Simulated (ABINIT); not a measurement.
# Ti2O: relaxation of cell and atoms with PBEsol

Ti2O:

```
CELL_PARAMETERS angstrom
2.91940 0.00000 0.00000
-1.45970 2.52827 0.00000
0.00000 0.00000 4.71300
ATOMIC_POSITIONS crystal
Ti 0.33333 0.66667 0.72126
Ti 0.66667 0.33333 0.27874
O 0.00000 0.00000 0.00000
```

```
Program                     : ABINIT 10.8.3 (patched build)
Task                        : relaxation of cell and atoms
Functional                  : PBEsol
Potentials or basis         : JTH PAW PBE v2.0
Cutoff                      : 626 eV
k mesh                      : 10 × 10 × 6
Occupations                 : fermi-dirac, width 0.05 eV
Spin                        : no spin polarisation
Cell freedom (optcell)      : 2
Cutoff smearing ecutsm (Ha) : 0.5
Optimiser (ionmov)          : 22
Force stop (Ha/bohr)        : 0.0005
Fine-grid cutoff            : 1224.51 eV
```

```
Relaxed volume                                        : 11.93 Å³/atom
Relaxed cell                                          : a = 2.957 Å, b = 2.957 Å, c = 4.727 Å, α = 90.00°, β = 90.00°, γ = 120.00°
Space group after relaxing (to 0.05 Å)                : P-3m1 (No. 164)
Energy gained by relaxing                             : 34.8 meV/atom
Ionic steps                                           : 7
Pressure after relaxing                               : -0.1 GPa
Largest force after relaxing                          : 0.008 eV/Å
Band gap on the k mesh                                : none (metal or under the smearing width)
Valence electrons inside the program's atomic spheres : Ti 10.28; O 4.58
```

Forces in eV/Å, atoms in the order of the input:
```
Ti   0.000  0.000  0.008
Ti   0.000  0.000 -0.008
O    0.000  0.000  0.000
```

Step by step:
```tsv
step	energy change (eV)	largest force (eV/Å)	pressure (GPa)	volume (Å³)
1	0.0000	1.3363	5.02	34.79
2	-0.0458	0.9995	1.69	35.32
3	-0.0980	0.1075	1.37	35.47
4	-0.1002	0.0270	0.68	35.62
5	-0.1025	0.0320	0.09	35.75
6	-0.1041	0.0362	-0.11	35.80
7	-0.1043	0.0082	-0.11	35.79
```

Final structure:
```
Ti O
1.0
     2.95675    0.00000    0.00000
    -1.47838    2.56062    0.00000
     0.00000    0.00000    4.72736
Ti O
2 1
Direct
  0.33333 0.66667 0.73746
  0.66667 0.33333 0.26254
  0.00000 0.00000 0.00000
```

Levels at points of the mesh, in eV from the Fermi level:
| k point | band 13 | band 14 | band 15 | band 16 | band 17 | band 18 |
| --- | --- | --- | --- | --- | --- | --- |
| (0.00, 0.00, 0.00) | -3.66 | -0.01 | 0.19 | 0.56 | 0.56 | 1.03 |
| (0.50, 0.00, 0.00) | -2.69 | -1.30 | -0.51 | 1.31 | 1.77 | 2.89 |
| (0.00, 0.00, 0.50) | -1.76 | -1.57 | 0.07 | 0.07 | 1.28 | 2.03 |
| (0.50, 0.00, 0.50) | -1.70 | -1.23 | -0.61 | -0.16 | 1.09 | 2.66 |

Wall time 5.4 min on 1 thread of Intel(R) Xeon(R) 6975P-C (Granite Rapids), on a shared host, peak memory 0.17 GiB.

Caveat: the PAW data sets were made with another functional, which shifts forces and pressure a little; semilocal functionals often make such compounds metallic where correlation or magnetic order opens a gap, which also shifts bond lengths. Zero-point motion and thermal expansion aren't in these numbers.
